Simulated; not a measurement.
input.yaml for SrIrO3

```yaml
crystal:
  lattice:
    - [3.998048, 0.0, 0.0]
    - [0.0, 3.998048, 0.0]
    - [0.0, 0.0, 3.998048]
  atoms:
    - { symbol: Sr, position: [0.0, 0.0, 0.0] }
    - { symbol: Ir, position: [0.5, 0.5, 0.5], spin: 1.0 }
    - { symbol: O, position: [0.5, 0.5, 0.0] }
    - { symbol: O, position: [0.5, 0.0, 0.5] }
    - { symbol: O, position: [0.0, 0.5, 0.5] }
total_charge: 0.25
basis:
  ecutwfc: "17 Ry"
kpoints:
  mp_grid: { grid: [2, 3, 3] }
hamiltonian:
  xc: pbe
scf:
  occupations: { method: gaussian, width: 0.1 }
  lower_state_search: "off"
output:
  forces: true
  stress: true
  eigenvalues: true
  populations: true
magnetization:
  spin_polarized: true
```

Command:

```bash
dft run input.yaml --threads 1 --pin off --max-ram 1331MiB --backend cpu --events-out ev --progress --plain --runs-dir out
```

Output, shortened (HF is the Harris–Foulkes energy, dr2 the density residual in eV):

```text
Warning: basis.ecutwfc = 231.2967 eV is below the records' recommended 420 eV, and the density's cutoff is lower with it unless basis.ecutrho_ratio is high enough to keep the records' density cutoff: compare with a run at a higher cutoff
Warning: crystal.symmetry: narrowed to the stabiliser of the k-point mesh — unitary ops 48 → 16; excluded 32 operations that carry a point of the 2×3×3 mesh (shift [0, 0, 0]) off the mesh (the run samples exactly the mesh kpoints.mp_grid names, as under crystal.symmetry.detect: false, and its converged state has the mesh's symmetry, not the crystal's …
Pseudopotential: Sr, paw, valence charge 10, recommended cutoff 420 eV (normal)
Pseudopotential: Ir, paw, valence charge 17, recommended cutoff 420 eV (normal)
Pseudopotential: O, paw, valence charge 6, recommended cutoff 420 eV (normal)
Crystal: 5 atoms, lattice volume = 63.906 Å³
Basis set: ecut = 231.2967 eV, 485 PW (Γ), exchange–correlation on 40×40×40 points (8 copies of the dense FFT grid, shifted against one another)
Bands: 28, of which v1, the nominal top of the filled ones, is band 22 counted from 1 (21 counted from 0)
Symmetry: 16 space group operations
k-points: 6 of 18
Initial density: superposition of atomic densities
Starting moments: Σ|m| = 1 μB on 1 of 5 sites
SCF iter   1: HF=-17174.220214 eV  Δρ=5.81e-2 (↑5.69e-2 ↓5.81e-2) dr2=4.99e0  dr2_m=1.08e-1  M=1.138 μB ∫|m|=1.149 μB
spin=Collinear: Resta preconditioning applied to the charge; magnetization (m = ρ↑ − ρ↓) channel mixes plain (no charge-response kernel on spin).
SCF iter   2: HF=-17173.287824 eV  Δρ=3.78e-2 (↑3.78e-2 ↓3.61e-2) dr2=2.08e0  dr2_m=5.27e-2  M=1.106 μB ∫|m|=1.121 μB
spin=Collinear: Kerker preconditioning applied to the charge; magnetization (m = ρ↑ − ρ↓) channel mixes plain (no charge-response kernel on spin).
SCF iter   3: HF=-17172.755678 eV  Δρ=1.69e-2 (↑1.69e-2 ↓1.35e-2) dr2=3.53e-1  dr2_m=3.64e-2  M=1.037 μB ∫|m|=1.054 μB
SCF iter   4: HF=-17172.704973 eV  Δρ=1.26e-2 (↑8.92e-3 ↓1.26e-2) dr2=1.15e-1  dr2_m=4.01e-2  M=0.958 μB ∫|m|=0.977 μB
   ...
SCF iter  25: F=-17172.704061 eV  HF=-17172.704061 eV  Δρ=1.05e-5 (↑1.05e-5 ↓7.96e-6) dr2=9.57e-8  dr2_m=3.00e-8  M=0.285 μB ∫|m|=0.297 μB
SCF iter  26: F=-17172.704061 eV  HF=-17172.704061 eV  Δρ=7.58e-7 (↑7.22e-7 ↓7.58e-7) dr2=6.43e-10  dr2_m=1.83e-10  M=0.283 μB ∫|m|=0.295 μB
SCF iter  27: F=-17172.704061 eV  HF=-17172.704061 eV  Δρ=5.08e-7 (↑3.98e-7 ↓5.08e-7) dr2=4.91e-10  dr2_m=4.72e-11  M=0.283 μB ∫|m|=0.295 μB
SCF 1 converged in 27 iterations: F = -17172.704061 eV  dr2 = 4.91e-10
SCF converged after 27 iterations
Magnetization: 0.2831 μB (22.5165 up, 22.2335 down)
Absolute magnetization: 0.2954 μB (∫|ρ↑−ρ↓|, with the PAW one-centre terms)
Per-site moments (μB) at R_I (Å): [(0.0021, 1.1661), (0.1293, 0.8245), (0.0103, 0.8245), (0.0103, 0.8245), (0.0663, 0.8245)]
Free energy (F): -17172.704061 eV
E sigma→0 (E₀):  -17172.693622 eV
Entropy (-TS):   -0.020878 eV (-4.176 meV/atom)
Fermi energy:    12.451012 eV
--- Forces (eV/Å), atoms counted from 1 ---
  atom   1  Sr     0.00000000    -0.00000000     0.00000000
  atom   2  Ir    -0.00000000     0.00000000     0.00000000
  atom   3  O      0.00000000    -0.00000000     0.00000000
  atom   4  O      0.00000000     0.00000000     0.00000000
  atom   5  O      0.00000000     0.00000000     0.00000000
--- Stress (GPa, compression-positive) ---
       -9.145514       0.000000       0.000000
        0.000000       0.244866       0.000000
        0.000000       0.000000       0.244866
  P = ⅓ Tr σ = -2.8853 GPa (-28.853 kbar)
```

Settings here are deliberately varied, not converged. The charged cell sits in a uniform compensating background.

Run times: of two timed runs behind this (PBE single point; inputs of 5 atoms), the shorter took 4 s of wall time and the longer 8.2 s, on one thread (processor not recorded). The program was a development build.
